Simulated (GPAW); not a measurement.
Crystal: Re.

```
Re
1.0
     2.79713    0.00000    0.00000
    -1.39857    2.42239    0.00000
     0.00000    0.00000    4.51687
Re
2
Direct
  0.66667 0.33333 0.75000
  0.33333 0.66667 0.25000
```

The cell isn't the ideal one: volume scaled by 1.04.

- Program: GPAW 26.7.0
- Task: relaxation of cell and atoms
- Functional: LDA
- Potentials or basis: the program's PAW data sets (release 1.2.1) made for this functional
- Cutoff: 600 eV
- Basis: pw
- k mesh: 11 × 11 × 6
- Occupations: methfessel-paxton, width 0.1 eV
- Spin: no spin polarisation

At the start: pressure -24.8 GPa; volume 15.30 Å³/atom.

Where does the relaxation end?

Over 15 steps the energy falls by 86.7 meV/atom and the volume is 14.24 Å³/atom (-6.9 %); space group P6_3/mmc (No. 194, to 0.05 Å).

Step by step:
```csv
step,energy change (eV),largest force (eV/Å),pressure (GPa),volume (Å³)
1,0.0000,0.0000,-24.76,30.61
2,-0.1283,0.0000,-13.51,29.54
3,-0.1610,0.0000,7.57,27.98
4,-0.1641,0.0000,6.50,28.05
5,-0.1687,0.0000,4.52,28.18
6,-0.1723,0.0000,1.97,28.35
7,-0.1732,0.0000,-0.78,28.54
8,-0.1732,0.0000,-0.75,28.54
9,-0.1732,0.0000,-0.70,28.54
10,-0.1732,0.0000,-0.63,28.53
11,-0.1733,0.0000,-0.53,28.53
12,-0.1733,0.0000,-0.42,28.52
13,-0.1733,0.0000,-0.29,28.51
14,-0.1733,0.0000,-0.15,28.50
15,-0.1733,0.0000,0.01,28.49
```

Final structure:
```cif
data_structure
_symmetry_space_group_name_H-M 'P 1'
_symmetry_Int_Tables_number 1
_cell_length_a 2.7320
_cell_length_b 2.7320
_cell_length_c 4.4075
_cell_angle_alpha 90.000
_cell_angle_beta 90.000
_cell_angle_gamma 120.000
_cell_volume 28.49
loop_
_atom_site_label
_atom_site_type_symbol
_atom_site_fract_x
_atom_site_fract_y
_atom_site_fract_z
_atom_site_occupancy
Re1 Re 0.66667 0.33333 0.75000 1
Re2 Re 0.33333 0.66667 0.25000 1
```

Caveat: the real-space grid changes only in steps as the cell moves; this smearing can pin the Fermi level at a band edge.

The LDA cell relaxation behind this (2 atoms in its input) needed 5 min of wall time on one thread of Arm Neoverse V1. The host was shared, so the time is rough.
